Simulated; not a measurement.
Write the native input for the program that does the following.

```
Task                : band structure
Functional          : LDA
Potentials or basis : all-electron LAPW, scalar-relativistic
Cutoff              : 277 eV (chosen from the basis error)
Basis error allowed : 0.001 eV/atom
k mesh              : 10 × 10 × 10
Occupations         : fermi-dirac, width 0.05 eV
Spin                : collinear spin, ferromagnetic start
Starting moments    : [2.0, 0.0] μB
```

BeCo:

```
Co Be
1.0
     2.60600    0.00000    0.00000
     0.00000    2.60600    0.00000
     0.00000    0.00000    2.60600
Co Be
1 1
Direct
  0.50000 0.50000 0.50000
  0.00000 0.00000 0.00000
```

These files were run (other wordings do the same):

input.yaml

```yaml
crystal:
  lattice:
    - [2.606, 0.0, 0.0]
    - [0.0, 2.606, 0.0]
    - [0.0, 0.0, 2.606]
  atoms:
    - { symbol: Co, position: [0.5, 0.5, 0.5], spin: 2.0 }
    - { symbol: Be, position: [0.0, 0.0, 0.0] }
kpoints:
  mp_grid: { grid: [10, 10, 10] }
  band_path:
    path:
      - [0.0, 0.0, 0.0]
      - [0.0, 0.5, 0.0]
      - [0.5, 0.5, 0.0]
      - [0.0, 0.0, 0.0]
      - [0.5, 0.5, 0.5]
      - [0.0, 0.5, 0.0]
    npoints: 8
scf:
  occupations: { method: fermi_dirac, width: 0.05 }
hamiltonian:
  xc: lda
  pseudopotentials: { kind: all_electron, lapw: { basis_error: 0.001 } }
magnetization:
  spin_polarized: true
output:
  forces: true
  stress: true
  eigenvalues: true
```

Potentials or basis: all-electron LAPW, scalar-relativistic.

Command:

```bash
$ dft run input.yaml --threads 2 --pin off --max-ram 6144MiB --backend cpu --events-out ev --progress --plain --runs-dir out
```

Results of the run:

```
Pressure                : -15.6 GPa
Band gap along the path : none (metal or under the smearing width)
Net moment              : 0.40 μB per cell
Absolute moment         : 0.45 μB per cell
Site moments            : Co +0.42; Be -0.01 μB
```

Wall time 10 s on 2 threads of Arm Neoverse V2 (shared host), peak memory 0.39 GiB.
